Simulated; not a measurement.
The system is YbAl3.

```
Yb Al
1.0
     4.29210    0.00000    0.00000
     0.00000    4.29210    0.00000
     0.00000    0.00000    4.29210
Yb Al
1 3
Direct
  0.00000 0.00000 0.00000
  0.50000 0.00000 0.50000
  0.50000 0.50000 0.00000
  0.00000 0.50000 0.50000
```

The cell comes from a database or a generator and needn't be the stable form of this composition.

```yaml
Program: an electronic-structure code
Task: relaxation of cell and atoms
Functional: BLYP
Dispersion: D4
Potentials_or_basis: built-in PAW
Cutoff: "420 eV (not typed: the program's choice for these potentials)"
k_mesh: 6 × 6 × 6
Occupations: fermi-dirac, width 0.05 eV
Spin: collinear spin, ferromagnetic start
Starting_moments: "[1.0, 0.0, 0.0, 0.0] μB"
```

At the start: volume 19.77 Å³/atom.

Question: How do energy, volume and symmetry change on relaxing?

Answer: It ends after 5 steps and the volume is 18.34 Å³/atom (-7.2 %); space group Pm-3m (No. 221, to 0.05 Å); moment 0.00 μB per cell.

Step by step:
```tsv
step	energy change (eV)	largest force (eV/Å)	volume (Å³)
1	0.0000	0.0000	79.07
2	-0.0734	0.0000	71.42
3	-0.0841	0.0000	73.64
4	-0.0844	0.0000	73.37
5	-0.0831	0.0000	73.37
```

Final structure:
```cif
data_structure
_symmetry_space_group_name_H-M 'P 1'
_symmetry_Int_Tables_number 1
_cell_length_a 4.1865
_cell_length_b 4.1865
_cell_length_c 4.1865
_cell_angle_alpha 90.000
_cell_angle_beta 90.000
_cell_angle_gamma 90.000
_cell_volume 73.37
loop_
_atom_site_label
_atom_site_type_symbol
_atom_site_fract_x
_atom_site_fract_y
_atom_site_fract_z
_atom_site_occupancy
Yb1 Yb 0.00000 0.00000 0.00000 1
Al1 Al 0.50000 0.00000 0.50000 1
Al2 Al 0.50000 0.50000 0.00000 1
Al3 Al 0.00000 0.50000 0.50000 1
```

Caveat: the plane-wave basis is chosen anew once the cell has moved, so the energies of steps on either side of that aren't comparable; without U or exact exchange the f levels are misplaced, which can close gaps and shift moments and volumes; the PAW data sets come from PBE, with cores solved anew for the run's functional, which leaves a small shift of forces and pressure; the starting moments weren't kept.

Timing: the BLYP+D4 cell relaxation behind this (4 atoms in its input) took 9.8 s (wall time) on 2 threads of Intel Xeon Platinum 8488C (Sapphire Rapids), with a peak memory of 0.53 GiB. The command was `dft run input.yaml --threads 2 --pin off --max-ram 5632MiB --backend cpu --events-out ev --progress --plain --runs-dir out`. The host was shared, and the program was a development build.
